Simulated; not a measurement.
HgSe: the effect of strain

HgSe:

```xyz
2
Lattice="0.0000 2.9046 2.9337 2.9046 0.0000 2.9337 2.9046 2.9046 0.0000" Properties=species:S:1:pos:R:3 pbc="T T T"
Hg    0.0000    0.0000    0.0000
Se    2.9046    2.9046    2.9337
```

Measurements of this composition are mostly on another form, of space group No. 216.

The cell isn't the ideal one: strained by +1 %.

Alike in all runs:

- Program: an electronic-structure code
- Task: single point
- Functional: PBE
- Potentials or basis: built-in PAW
- Cutoff: 420 eV (not typed: the program's choice for these potentials)
- k mesh: 8 × 8 × 8
- Occupations: fermi-dirac, width 0.05 eV
- Spin: no spin polarisation

| strain | pressure (GPa) |
| --- | --- |
| 0.01 | -0.9 |
| 0.02 | -1.4 |
| 0.04 | ? |

Q: What does the run with strain 0.04 give?

A: Pressure -2.2 GPa.

Timing: 3 timed runs behind this (PBE single point; inputs of 2 atoms) took 1.3 to 1.7 s of wall time each, on 2 threads of Arm Neoverse V2. The hosts were shared with other jobs. The program was a development build.
